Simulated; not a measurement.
**LiO (Pm-3m): spiral energies by the generalised Bloch theorem**

The geometry is a structure from the Materials Project, held fixed and not relaxed.

Common settings: PBEsol, 12×12×12 k mesh, Fermi–Dirac smearing of 0.05 eV. PAW means the program on its default frozen-core files; LAPW is all-electron LAPW. Site moments are integrated in spheres about the atoms, whose radii differ between the methods.

Input of the first run:

```yaml
crystal:
  lattice:
    - [2.538121, 0.0, 0.0]
    - [0.0, 2.538121, 0.0]
    - [0.0, 0.0, 2.538121]
  atoms:
    - { symbol: Li, position: [0.5, 0.5, 0.5] }
    - { symbol: O, position: [0.0, 0.0, 0.0], spin: 1.0, spin_axis: [1.0, 0.0, 0.0] }
magnetization:
  noncollinear: true
  spin_spiral: { q: [0.0, 0.0, 0.0] }
kpoints:
  mp_grid: { grid: [12, 12, 12] }
scf:
  occupations: { method: fermi_dirac, width: 0.05 }
  lower_state_search: "off"
hamiltonian:
  xc: pbesol
  pseudopotentials: { kind: paw }
output:
  eigenvalues: false
```

Command: `dft run input.yaml --threads 2 --pin off --max-ram 5120MiB --backend cpu --events-out ev --progress --plain --runs-dir out`

The input for «spiral at 0.667 of the way from Γ to M» by LAPW differs from it in these lines, output keys apart:

```diff
-  spin_spiral: { q: [0.0, 0.0, 0.0] }
+  spin_spiral: { q: [0.3333333333, 0.3333333333, 0.0] }
-  pseudopotentials: { kind: paw }
+  pseudopotentials: { kind: all_electron, lapw: { basis_error: 0.001 } }
```

Flat spirals without spin–orbit coupling: moments start in the xy plane and turn about z by q·R from cell to cell, and their directions inside a cell are free. q runs from Γ to M = (0.500, 0.500, 0.000) in reciprocal cell vectors. Energies count from each method's run at q = 0. Each q is a vector of the k mesh, and the mesh is shifted by q/2 where needed, so that both spin components are sampled on the same points as at q = 0. In the program a GGA is taken by the program's default for non-collinear spins.

```csv
fraction of Γ–M,q (1/Å),ΔF PAW (meV/cell),ΔF LAPW (meV/cell),"largest moment, PAW (μB)"
0.000,0.000,0.0,0.0,0.96
0.167,0.292,+2.4,+2.5,0.92
0.333,0.583,+27.3,–,?
0.500,0.875,+70.6,–,0.59
0.667,1.167,+88.8,+89.3,?
0.833,1.459,+88.7,–,0.18
1.000,1.750,+88.2,–,0.17
```

Task: Give the missing entry: row "0.333", column "largest moment, PAW (μB)".

Result: 0.80.

Task: Fill in "largest moment, PAW (μB)" for the row "0.667".

Result: 0.25.

q = 0 is the lowest point of the line, so the state at q = 0 is stable against these spirals.

Task: A further pair of PAW runs: cone of 60 degrees at 0.833 of the way from Γ to M (directions held, energy taken at the target), against the same at q = 0. What is the energy difference?

Result: +86.8 meV/cell, with a largest moment of 0.25 μB.

The PAW files were made with PBE; the program remakes their cores once for the run's functional and then keeps them frozen. The runs typed with the search for lower states off end where their start leads. These are results for the start and cell typed. The real compound can order otherwise, in a larger cell, or not at all, since semilocal functionals at zero temperature often overstate magnetism.

Time and hardware: 12 timed runs behind this (inputs of 2 atoms) needed 3.1 s to 1.9 min of wall time each (median 19 s), on 2 threads of Arm Neoverse V2. The hosts were shared, and the program was a development build.
